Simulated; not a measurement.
A plane-wave DFT run (scalar-relativistic PAW potentials unless the input names others): input and command.

```yaml
crystal:
  lattice:
    - [4.2666558729, -3.55843e-05, -9.67077e-05]
    - [-4.57163e-05, 5.3942284598, -0.0001197629]
    - [-0.0001094982, -0.0001055494, 4.8023295365]
  atoms:
    - { symbol: Cu, position: [0.4999960462, 1.17372e-05, 0.2983574241] }
    - { symbol: Cu, position: [1.8344e-05, 0.4999875014, 0.701649967] }
    - { symbol: Cu, position: [-3.37669e-05, 0.247205185, 0.1538562294] }
    - { symbol: Cu, position: [-2.35251e-05, 0.7527971261, 0.1538366594] }
    - { symbol: Cu, position: [0.5000075021, 0.7472083753, 0.8461514484] }
    - { symbol: Cu, position: [0.5000282945, 0.252788253, 0.846146364] }
    - { symbol: Sn, position: [2.5868e-06, -8.3343e-06, 0.6549735761] }
    - { symbol: Sn, position: [0.5000045184, 0.5000101564, 0.3450283316] }
basis:
  ecutwfc: 420
kpoints:
  mp_grid: { grid: [8, 6, 8] }
hamiltonian:
  xc: pbesol
  hubbard: { sites: [{ species: Cu, l: d, u_eff: -5.0 }] }
scf:
  occupations: { method: gaussian, width: 0.15 }
  max_iter: 75
output:
  forces: true
  eigenvalues: true
  stress: true
```

```bash
dft run input.yaml --threads 2 --pin off --max-ram 5120MiB --backend cpu --events-out ev --progress --plain --runs-dir out
```

Abridged log:
```
Warning: at least one further symmetry operation maps every atom of the structure, as the run holds it, onto an atom to within 2.07e-5 (fractional), and is not used: no operation is sought that the atoms, as the run holds them, miss by more than 2.00e-5, twice crystal.symmetry.tolerance (1.0e-5). ...
Basis set: ecut = 420 eV, 2137 PW (Γ), exchange–correlation on 60×80×72 points (8 copies of the dense FFT grid, shifted against one another)
Bands: 86, of which v1, the nominal top of the filled ones, is band 71 counted from 1 (70 counted from 0)
Symmetry: 1 space group operations
k-points: 196 of 384 (time reversal used)
SCF iter   1: F=—  HF=-51449.941776 eV  |F-HF|=—  |Δ(HF+E_count)|=         —  Δρ=3.70e-1  dr2=1.01e2  ethr=3.10e-3  ⟨swp⟩=5.4  Hψ=60139  notcnv=0  defer=179
SCF iter   2: F=—  HF=-51451.945676 eV  |F-HF|=—  |Δ(HF+E_count)|=    2.00e0  Δρ=2.70e-1  dr2=3.80e1  ethr=3.10e-3  ⟨swp⟩=3.7  Hψ=43597  notcnv=0  defer=1285
SCF iter   3: F=—  HF=-51436.989653 eV  |F-HF|=—  |Δ(HF+E_count)|=    1.50e1  Δρ=4.67e-2  dr2=2.28e0  ethr=3.10e-3  ⟨swp⟩=3.2  Hψ=41262  notcnv=0  defer=1515
SCF iter   4: F=—  HF=-51436.345372 eV  |F-HF|=—  |Δ(HF+E_count)|=   6.44e-1  Δρ=1.59e-2  dr2=2.62e-1  ethr=1.61e-3  ⟨swp⟩=2.1  Hψ=20911  notcnv=0  defer=1415
SCF iter   5: F=—  HF=-51436.456791 eV  |F-HF|=—  |Δ(HF+E_count)|=   1.11e-1  Δρ=2.44e-2  dr2=3.90e-1  ethr=1.85e-4  ⟨swp⟩=2.0  Hψ=27783  notcnv=0  defer=1457
SCF iter   6: F=—  HF=-51436.472700 eV  |F-HF|=—  |Δ(HF+E_count)|=   1.59e-2  Δρ=2.46e-2  dr2=4.51e-1  ethr=1.85e-4  ⟨swp⟩=2.0  Hψ=22467  notcnv=0  defer=1457
SCF iter   7: F=—  HF=-51436.421478 eV  |F-HF|=—  |Δ(HF+E_count)|=   5.12e-2  Δρ=8.90e-3  dr2=6.21e-2  ethr=1.85e-4  ⟨swp⟩=2.1  Hψ=21169  notcnv=0  defer=1457
SCF iter   8: F=—  HF=-51436.410689 eV  |F-HF|=—  |Δ(HF+E_count)|=   1.08e-2  Δρ=1.47e-3  dr2=2.53e-3  ethr=4.37e-5  ⟨swp⟩=1.4  Hψ=18405  notcnv=0  defer=1447
SCF iter   9: F=—  HF=-51436.410221 eV  |F-HF|=—  |Δ(HF+E_count)|=   4.68e-4  Δρ=3.75e-4  dr2=1.53e-4  ethr=1.78e-6  ⟨swp⟩=1.8  Hψ=21278  notcnv=0  defer=1447
SCF iter  10: F=—  HF=-51436.410251 eV  |F-HF|=—  |Δ(HF+E_count)|=   3.04e-5  Δρ=7.46e-4  dr2=4.45e-4  ethr=1.08e-7  ⟨swp⟩=2.0  Hψ=22620  notcnv=0  defer=1447
SCF iter  11: F=—  HF=-51436.410203 eV  |F-HF|=—  |Δ(HF+E_count)|=   4.85e-5  Δρ=1.47e-4  dr2=1.72e-5  ethr=1.08e-7  ⟨swp⟩=2.0  Hψ=22278  notcnv=0  defer=1447
SCF iter  12: F=—  HF=-51436.410197 eV  |F-HF|=—  |Δ(HF+E_count)|=   6.02e-6  Δρ=3.43e-5  dr2=1.03e-6  ethr=1.21e-8  ⟨swp⟩=2.0  Hψ=21095  notcnv=0  defer=1447
SCF iter  13: F=—  HF=-51436.410197 eV  |F-HF|=—  |Δ(HF+E_count)|=   1.63e-7  Δρ=5.37e-5  dr2=2.25e-6  ethr=7.24e-10  ⟨swp⟩=2.0  Hψ=21806  notcnv=0  defer=1447
SCF iter  14: F=—  HF=-51436.410197 eV  |F-HF|=—  |Δ(HF+E_count)|=   3.75e-8  Δρ=5.67e-5  dr2=2.50e-6  ethr=7.24e-10  ⟨swp⟩=2.0  Hψ=28058  notcnv=0  defer=1447
SCF iter  15: F=—  HF=-51436.410197 eV  |F-HF|=—  |Δ(HF+E_count)|=   2.63e-7  Δρ=2.04e-5  dr2=3.37e-7  ethr=7.24e-10  ⟨swp⟩=2.0  Hψ=21109  notcnv=0  defer=1447
SCF iter  16: F=-51436.410197 eV  HF=-51436.410197 eV  |F-HF|=6.92e-8  |Δ(HF+E_count)|=   2.85e-8  Δρ=9.47e-6  dr2=7.23e-8  ethr=7.04e-11  ⟨swp⟩=9.7  Hψ=71515  notcnv=0
SCF 1 converged in 16 iterations: F = -51436.410197 eV  dr2 = 7.23e-8
SCF converged after 16 iterations
Free energy (F): -51436.410197 eV
Harris-Foulkes:  -51436.410197 eV  (|F-HF|=6.92e-8)
Internal energy: -51436.376993 eV  (E = F + TS)
E sigma→0 (E₀):  -51436.393595 eV
Entropy (-TS):   -0.033204 eV (-4.150 meV/atom)
Fermi energy:    17.093178 eV
--- Forces (eV/Å), atoms counted from 1 ---
  atom   1  Cu    -0.00035071    -0.00014371    -0.01266745
  atom   2  Cu    -0.00002470     0.00009484     0.01257419
  atom   3  Cu     0.00109820     0.01079343     0.02460622
  atom   4  Cu     0.00070862    -0.01067177     0.02475958
  atom   5  Cu    -0.00027735     0.01053851    -0.02450017
  atom   6  Cu    -0.00081867    -0.01059183    -0.02454498
  atom   7  Sn     0.00036119     0.00006991    -0.06517807
  atom   8  Sn    -0.00069657    -0.00009256     0.06494766
--- Stress (GPa, compression-positive) ---
       -0.710465       0.000806       0.002235
        0.000806      -0.212156       0.001063
        0.002235       0.001063       0.338182
  P = ⅓ Tr σ = -0.1948 GPa (-1.948 kbar)
Occupation matrices written to <dir>
```

Task: Find the fault.

Result: The fault is an enormous or negative U (hamiltonian.hubbard: not typed → {"sites": [{"species": "Cu", "l": "d", "u_eff": -5.0}]}, the first being the value of the sound run). Setting it back cures it. The run converged all the same, with an energy at zero smearing 512 meV/atom below the reference's (the Hamiltonian itself differs), pressure -0.19 GPa, largest force 0.065 eV/Å, no gap on the mesh, so convergence alone doesn't show that an input is right. A reference run on usual settings, whose relaxation ended at this geometry, converged, and the end of its own relaxation has pressure 0.02 GPa, largest force 0.002 eV/Å, no gap on the mesh.

Time: 60 s on 2 threads of AMD EPYC 9R45 96-Core Processor (Zen 5), on a shared host, peak memory 2.1 GiB.